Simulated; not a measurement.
This script for a comparison of functionals at one structure of YSn3, space group Pm-3m with the program's Python interface holds a mistake.

`xc_ysn3.py`
```python
'''One structure of YSn3 under several functionals.'''

import dft as az
from pymatgen.core import Lattice, Structure
from pymatgen.io.ase import AseAtomsAdaptor

pmg_structure = Structure(
    Lattice([[4.666, 0.0, 0.0], [0.0, 4.666, 0.0], [0.0, 0.0, 4.666]]),
    ['Y', 'Sn', 'Sn', 'Sn'],
    [
        [0.0, 0.0, 0.0],
        [0.0, 0.5, 0.5],
        [0.5, 0.0, 0.5],
        [0.5, 0.5, 0.0],
    ],
)
structure = az.Crystal.from_ase(AseAtomsAdaptor.get_atoms(pmg_structure))

setup = (
    structure.calculation()
    .kpoints(4.5, 4, 4)
    .basis(600)
    .occupations('cold')
    .forces()
    .stress()
)

rows = []
for value in ['pbesol', 'blyp', 'lda']:
    report = setup.functional(value).run(threads=1).report
    rows.append((value, report['free_energy_ev'] / len(report['lattice']['sites']), report['n_iterations'], sum(report['stress_gpa'][i][i] for i in range(3)) / 3, max(abs(f) for row in report['forces_ev_ang'] for f in row), report['n_kpoints']))

print('  functional   F/atom (eV)    iterations       P (GPa)  max component (eV/A)      k-points')
for row in rows:
    print(f'{str(row[0]):>12s}  {row[1]:12.5f}  {row[2]:12d}  {row[3]:12.3f}  {row[4]:20.4f}  {row[5]:12d}')
```

Output of `python xc_ysn3.py`:
```text
Traceback (most recent call last):
  File "xc_ysn3.py", line 21, in <module>
    .kpoints(4.5, 4, 4)
     ~~~~~~~^^^^^^^^^^^
  ...
dft.errors.InputError: .kpoints: mesh[0] is a whole number (an int, never a float), got 4.5
```
(Library frames cut from the traceback.)

Why does it end like this?

The fault: a mesh division isn't a whole number. The correction:

`xc_ysn3.py`
```python
'''One structure of YSn3 under several functionals.'''

import dft as az
from pymatgen.core import Lattice, Structure
from pymatgen.io.ase import AseAtomsAdaptor

pmg_structure = Structure(
    Lattice([[4.666, 0.0, 0.0], [0.0, 4.666, 0.0], [0.0, 0.0, 4.666]]),
    ['Y', 'Sn', 'Sn', 'Sn'],
    [
        [0.0, 0.0, 0.0],
        [0.0, 0.5, 0.5],
        [0.5, 0.0, 0.5],
        [0.5, 0.5, 0.0],
    ],
)
structure = az.Crystal.from_ase(AseAtomsAdaptor.get_atoms(pmg_structure))

setup = (
    structure.calculation()
    .kpoints(6)
    .basis(600)
    .occupations('cold')
    .forces()
    .stress()
)

rows = []
for value in ['pbesol', 'blyp', 'lda']:
    report = setup.functional(value).run(threads=1).report
    rows.append((value, report['free_energy_ev'] / len(report['lattice']['sites']), report['n_iterations'], sum(report['stress_gpa'][i][i] for i in range(3)) / 3, max(abs(f) for row in report['forces_ev_ang'] for f in row), report['n_kpoints']))

print('  functional   F/atom (eV)    iterations       P (GPa)  max component (eV/A)      k-points')
for row in rows:
    print(f'{str(row[0]):>12s}  {row[1]:12.5f}  {row[2]:12d}  {row[3]:12.3f}  {row[4]:20.4f}  {row[5]:12d}')
```

After the fix:

```console
$ python xc_ysn3.py
  functional   F/atom (eV)    iterations       P (GPa)  max component (eV/A)      k-points
      pbesol   -5411.60279             6        -0.749                0.0000            20
        blyp   -5495.96458             7         6.715                0.0000            20
         lda   -5346.54065             6        -2.547                0.0000            20
```

Notes:
- BLYP can be off by several per cent in the lattices of metals, and by several GPa in the pressure at a fixed cell.
- The mesh is modest for a metal, so energies can be off by several to tens of meV an atom and pressures by half a GPa or more; differences at equal mesh fare better.
- Forces vanish by symmetry here and test nothing.
- Pressure is positive in compression.
- The structure is a deposited one; some such entries were measured under pressure or heat, so a shift against it needn't be the functional's error alone.
- Total energies of different functionals can't be compared; pressures, moments and gaps at this one structure can.
- Hardware and time: 14 s on 1 thread of Arm Neoverse V2, with other jobs on the host, peak memory 0.55 GiB.

(Lines on the test bed's own set-up are left out of the output.)
